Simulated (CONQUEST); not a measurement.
The system is BaCd2P2.

```
Ba Cd P
1.0
     4.43720    0.00000    0.00000
     0.00000    7.61485    0.00000
     0.00000    0.00000    7.68546
Ba Cd P
2 4 4
Direct
  0.00920 0.99818 0.99619
  0.50921 0.99818 0.49619
  0.00294 0.63015 0.67313
  0.50294 0.63015 0.17313
  0.49473 0.36808 0.82553
  0.99473 0.36808 0.32553
  0.48992 0.26845 0.16455
  0.98992 0.26845 0.66455
  0.49798 0.72931 0.83137
  0.99798 0.72931 0.33137
```

The cell comes from a database or a generator and needn't be the stable form of this composition.

The cell isn't the ideal one: atoms moved at random, drawn with an rms of 0.05 Å.

Program: CONQUEST 1.3. Alike in all runs: task single point; cell atoms moved at random, drawn with an rms of 0.05 Å.

**Question.** Order these runs on this cell by their pressure, lowest first.
A. level PBE; potentials or basis PseudoDojo NC PBE, DZ, grid cutoff 100 Ha; spin off; k mesh 6 × 4 × 4; smearing fermi-dirac 0.027 eV; other keys General.PartitionMethod = Hilbert
B. level PBE; potentials or basis PseudoDojo NC PBE, DZP, grid cutoff 120 Ha; spin off; k mesh 6 × 4 × 4; smearing fermi-dirac 0.05 eV
C. level LDA; potentials or basis PseudoDojo NC PBEsol, DZP, grid cutoff 120 Ha; spin collinear, antiferromagnetic start; k mesh 4 × 3 × 3; smearing methfessel-paxton of order 2 0.2 eV; other keys IO.Iprint = 1; SC.MaxPulay = 8

**Answer.** C (-3.0 GPa), B (1.4 GPa), A (3.6 GPa).

Caveats: the basis of atomic orbitals isn't converged, which shifts pressures, moduli and gaps; the atomic basis is small (some runs); the potentials were made for another functional, which shifts forces and pressure (some runs); the box holds several primitive cells, so bands are folded and the points are those of the box's own zone (some runs).

Wall time of the runs: PBE single point (2 runs), 2.5 to 2.9 min each; LDA single point, 6 min. They ran on one thread of Intel Xeon Platinum 8259CL (Skylake/Cascade Lake) or Intel Xeon Platinum 8559C (Emerald Rapids). Launch command: `Conquest`. This isn't a like-for-like benchmark. The hosts were shared, so the times are rough.
